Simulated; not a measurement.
The system is MgSe.

```
Se Mg
1.0
     0.00000    2.72550    2.72550
     2.72550    0.00000    2.72550
     2.72550    2.72550    0.00000
Se Mg
1 1
Cartesian
  2.7255 2.7255 2.7255
  0.0000 0.0000 0.0000
```

Base run:

| Property | Result |
| --- | --- |
| Program | unnamed code |
| Functional | PBE0 |
| Potentials or basis | all-electron PAW datasets made for the crystal |
| Cutoff | 200 eV (chosen from the basis error) |
| k mesh | 6 × 6 × 6 |
| Occupations | fermi-dirac, width 0.05 eV |
| Spin | no spin polarisation |

Its results: band gap on the k mesh 3.37 eV, indirect (least direct gap 4.27 eV); pressure 0.6 GPa.

Q: After a change of settings the same cell gave: band gap on the k mesh 1.82 eV, indirect (least direct gap 2.60 eV); pressure 2.1 GPa. Which change was it?
A. functional from PBE0 to HSE06; k mesh from 6 × 6 × 6 to 4 × 4 × 4
B. k mesh from 6 × 6 × 6 to 4 × 4 × 4
C. functional from PBE0 to HSE06
D. functional from PBE0 to PBE; cutoff from 200 eV (chosen from the basis error) to 160 eV (chosen from the basis error)

A: D.

PBE0 gives the wider gap, since exact exchange removes part of the self-interaction.

The runs don't all hold the same shells in valence.

Wall-clock times with 2 atoms in the input: PBE single point (2 runs), 0.93 to 2.7 s each; PBE0 single point (2 runs), 5.7 to 53 s each; HSE06 single point (2 runs), 5.8 to 66 s each. They ran on one thread of AMD EPYC 7R43 (Zen 3) or AMD EPYC 9R45 (Zen 5). The times give a sense of scale, and aren't a controlled comparison. The hosts were shared, and the program was a development build.
